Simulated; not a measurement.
# Elastic constants of YN (Fm-3m), step by step

```
CELL_PARAMETERS angstrom
0.00000 2.44801 2.44801
2.44801 0.00000 2.44801
2.44801 2.44801 0.00000
ATOMIC_POSITIONS crystal
Y 0.00000 0.00000 0.00000
N 0.50000 0.50000 0.50000
```

The conventional cell has a = 4.896 Å, b = 4.896 Å, c = 4.896 Å, α = 90.00°, β = 90.00°, γ = 90.00°. Around Y (atom 1) lie 6 N at 2.45 Å. N (atom 2) is surrounded by 6 Y at 2.45 Å.

Unless marked otherwise, the numbers come from r²SCAN, all-electron LAPW, scalar-relativistic. k mesh 8×8×8, strains of ±0.005, fixed occupations, basis error target 1 meV/atom. The cell was relaxed by PAW under this functional.

The cell is cubic and carries a residual pressure of 0.00 GPa at this level. Each strain component that symmetry leaves independent is applied at ±0.005, the ions relax wherever a strain frees them, and the stress (tension positive, GPa) is read. Shears are engineering strains, γ = 2ε.

| strain | size | σxx | σyy | σzz | σyz | σxz | σxy |
| --- | --- | --- | --- | --- | --- | --- | --- |
| xx | -0.005 | -1.7309 | -0.4405 | -0.4405 | 0.0000 | 0.0000 | 0.0000 |
| xx | +0.005 | 1.6222 | 0.4267 | 0.4267 | 0.0000 | 0.0000 | 0.0000 |
| yz | -0.005 | 0.0000 | -0.0040 | -0.0040 | -0.6590 | 0.0000 | 0.0000 |
| yz | +0.005 | 0.0000 | -0.0040 | -0.0040 | 0.6590 | 0.0000 | 0.0000 |

A central difference gives one constant, for example C11 ≈ (1.6222 − (-1.7309))/(0.01) = 335.3 GPa; the program then imposes the crystal's symmetry on the whole matrix.

Question: What are the independent elastic constants?

Answer: C11 = 335.3, C12 = 86.7, C44 = 131.8 GPa.

Question: Do they meet the Born conditions?

Answer: C11 − C12 = 248.6, C11 + 2C12 = 508.8 and C44 = 131.8 GPa must all be positive, so the crystal is elastically stable; that says nothing yet of its phonons.

Question: What moduli does a random aggregate of grains have?

Answer: B = (C11 + 2C12)/3 = 169.6 GPa. G_V = (C11 − C12 + 3C44)/5 = 128.8 and G_R = 5(C11 − C12)C44/(4C44 + 3(C11 − C12)) = 128.7, so G_H = 128.7 GPa. Then E = 9BG/(3B + G) = 308.2 GPa, ν = (3B − 2G)/(6B + 2G) = 0.197 and B/G = 1.32, on the brittle side of Pugh's 1.75 (a rule of thumb, made for metals; it doesn't predict ductility here).

Question: With the density of 5.824 g/cm³, how fast does sound travel, and what Debye temperature follows?

Answer: 

| direction | slow (m/s) | middle (m/s) | fast (m/s) |
| --- | --- | --- | --- |
| [100] | 4757 | 4757 | 7587 |
| [110] | 4620 | 4757 | 7672 |
| [111] | 4666 | 4666 | 7700 |

The mean of v⁻³ over directions and branches gives v_m = 5188 m/s and θ_D = (ħ/k_B) v_m (6π²n)^(1/3) = 631 K, n being atoms per volume. Young's modulus spans 300 to 314 GPa over directions, and the universal anisotropy index is 0.00.

Question: How far do the constants move if PAW replaces LAPW in the same cell?

Answer: 

```
constant  LAPW (GPa)  PAW (GPa)  difference
     C11       335.3      335.6         0.3
     C12        86.7       86.8         0.1
     C44       131.8      131.7        -0.1
```

Question: How far do the constants move if all-electron PAW (datasets made for the crystal) replaces LAPW in the same cell?

Answer: 

```csv
constant,LAPW (GPa),all-electron PAW (datasets made for the crystal) (GPa),difference
C11,335.3,335.4,0.1
C12,86.7,86.8,0.1
C44,131.8,131.7,-0.1
```

Question: How do the constants change if the ions are clamped to the homogeneous strain?

Answer: None moves by more than 0.3 GPa: by symmetry a homogeneous strain puts no force on these sites.

Question: What happens at 2 GPa (cell relaxed there)?

Answer: The volume falls to 0.9888 of its value, and C11 = 353.8, C12 = 89.7, C44 = 132.5 GPa (slopes of the stress), in this structure whether or not another phase takes over.

Keep in mind: the frozen-core PAW files of the compared runs were fitted under PBE, their cores solved anew for this functional.

Cost: 5 timed runs behind this (r2SCAN elastic-constant; inputs of 2 atoms) needed 19 to 64 s of wall time each (median 60 s), on one thread of Arm Neoverse V2. Launch command: `dft run input.yaml --threads 1 --pin off --max-ram 2560MiB --backend cpu --events-out ev --progress --plain --runs-dir out`. The hosts were shared, and the program was a development build.
